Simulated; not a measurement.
# Zr2Cu: equation of state

An exercise on one series of results from a longer session: the logs are not shown, and one member is left open.

Program: an electronic-structure code. Level of theory: DFT LDA, scalar-relativistic. These are calculated values, not measurements.

## The starting structure

It takes space group I4/mmm (No. 139, tetragonal). The conventional cell has a = 3.220 Å, b = 3.220 Å, c = 11.183 Å, α = 90.00°, β = 90.00°, γ = 90.00°. Around Zr (site symmetry 4mm) lie 4 Cu at 2.90 Å and 8 Zr at 3.04 to 3.22 Å. Cu (site symmetry 4/mmm) is surrounded by 8 Zr at 2.90 Å and 4 Cu at 3.22 Å.

Structure file:

```
Zr Cu
1.0
    -1.61020    1.61020    5.59160
     1.61020   -1.61020    5.59160
     1.61020    1.61020   -5.59160
Zr Cu
2 1
Direct
  0.34000 0.34000 0.00000
  0.66000 0.66000 0.00000
  0.00000 0.00000 0.00000
```

Atoms are numbered in the order of the input: Zr1, Zr2, Cu3.

Set-up of the first run:

input.yaml

```yaml
crystal:
  lattice:
    - [-1.5773295522, 1.5773295522, 5.4774536855]
    - [1.5773295522, -1.5773295522, 5.4774536855]
    - [1.5773295522, 1.5773295522, -5.4774536855]
  atoms:
    - { symbol: Zr, position: [0.34, 0.34, 0.0] }
    - { symbol: Zr, position: [0.66, 0.66, 0.0] }
    - { symbol: Cu, position: [0.0, 0.0, 0.0] }
kpoints:
  mp_grid: { grid: [14, 14, 14] }
  band_path:
    path:
      - [0.0, 0.0, 0.0]
      - [0.0, 0.0, 0.5]
      - [0.25, 0.25, 0.25]
      - [0.0, 0.5, 0.0]
      - [0.0, 0.0, 0.0]
      - [0.5, 0.5, -0.5]
      - [0.2707313441, 0.7292686559, -0.2707313441]
      - [-0.2707313441, 0.2707313441, 0.2707313441]
      - [0.0, 0.0, 0.0]
    npoints: 5
scf:
  occupations: { method: fermi_dirac, width: 0.05 }
hamiltonian:
  xc: lda
  pseudopotentials: { kind: all_electron, lapw: { basis_error: 0.001 } }
output:
  forces: true
  stress: true
  eigenvalues: true
```

The run is started by

```bash
$ dft run input.yaml --threads 1 --pin off --max-ram 4096MiB --backend cpu --events-out ev --progress --plain --runs-dir out
```

Steps of the session up to this table: Volume × 0.94, LAPW; Volume × 0.94, PAW; Volume × 0.94, crystal datasets; Volume × 0.98, LAPW; Volume × 0.98, PAW; Volume × 0.98, crystal datasets; Volume × 1.01, LAPW; Volume × 1.01, PAW; Volume × 1.01, crystal datasets; Volume × 1.04, LAPW; Volume × 1.04, PAW; Volume × 1.04, crystal datasets.

One table of the session follows, with a row left open; its other results are not shown here.

```
          method  volume (Å³/atom)  pressure (GPa)  largest force (eV/Å)
            LAPW            18.170            0.95                 1.274
            LAPW            18.944           -3.92                 1.110
            LAPW            19.523           -6.99                 0.990
            LAPW            20.103           -9.62                 0.874
             PAW            18.170            0.94                 1.271
             PAW            18.944               ?                     ?
             PAW            19.523           -7.00                 0.988
             PAW            20.103           -9.63                 0.872
crystal datasets            18.170            0.95                 1.274
crystal datasets            18.944           -3.92                 1.110
crystal datasets            19.523           -6.99                 0.990
crystal datasets            20.103           -9.62                 0.874
```

**Question.** Estimate the row for PAW, 18.944.

As computed: pressure (GPa): -3.94; largest force (eV/Å): 1.107. In the column «pressure (GPa)» it lies between crystal datasets, 19.523 (-6.99) and LAPW, 18.944 (-3.92).

To keep in mind: Shape and positions are held, so a fully relaxed modulus can be lower. Warnings in the runs' records: gradients without spin orbit, crystal datasets made.

Timing: 12 timed runs behind this (inputs of 3 atoms) took 20 s to 3.3 min of wall time each (median 74 s), on one thread of Arm Neoverse V1. The hosts were shared with other jobs. The program was a development build.
